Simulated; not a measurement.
# Two runs on TePd

The cell is COD entry 9008909, as deposited and not checked against the literature; nothing was relaxed.

First run: DFT, PBE, all-electron PAW with datasets made for the crystal, scalar-relativistic.

Command: `dft run input.yaml --threads 1 --pin off --max-ram 3072MiB --backend cpu --events-out ev --progress --plain --runs-dir out` The run took about 29 s on 1 thread of a shared machine.

```yaml
crystal:
  lattice:
    - [4.1520982337, 0.0, 0.0]
    - [-2.0760491169, 3.5958225494, 0.0]
    - [0.0, 0.0, 5.6719]
  atoms:
    - { symbol: Te, position: [0.3333333333, 0.6666666667, 0.25] }
    - { symbol: Te, position: [0.6666666667, 0.3333333333, 0.75] }
    - { symbol: Pd, position: [0.0, 0.0, 0.0] }
    - { symbol: Pd, position: [0.0, 0.0, 0.5] }
kpoints:
  mp_grid: { grid: [11, 11, 7] }
  band_path:
    path:
      - [0.0, 0.0, 0.0]
      - [0.5, 0.0, 0.0]
      - [0.3333333333, 0.3333333333, 0.0]
      - [0.0, 0.0, 0.0]
      - [0.0, 0.0, 0.5]
      - [0.5, 0.0, 0.5]
      - [0.3333333333, 0.3333333333, 0.5]
      - [0.0, 0.0, 0.5]
      - [0.5, 0.0, 0.5]
    npoints: 8
scf:
  occupations: { method: fermi_dirac, width: 0.03 }
hamiltonian:
  xc: pbe
  pseudopotentials: { kind: all_electron, datasets: crystal }
output:
  forces: true
  stress: true
  eigenvalues: true
  efg: { contact_densities: true }
```

Result: converged; pressure 4.56 GPa; no gap on the k mesh; 10 SCF iterations.

Spin polarisation is left out, and whether a magnetic state lies lower isn't shown here.

Spin–orbit coupling is left out, though it moves levels of the heavy atoms by tenths of an eV or more.

The input is then changed:

```diff
@@ -26,5 +26,5 @@
   occupations: { method: fermi_dirac, width: 0.03 }
 hamiltonian:
-  xc: pbe
+  xc: r2scan
   pseudopotentials: { kind: all_electron, datasets: crystal }
 output:
```

(1) Predict the outcome of the changed run.

Results:

(1) It converged; pressure 2.92 GPa; no gap on the k mesh; 12 SCF iterations.
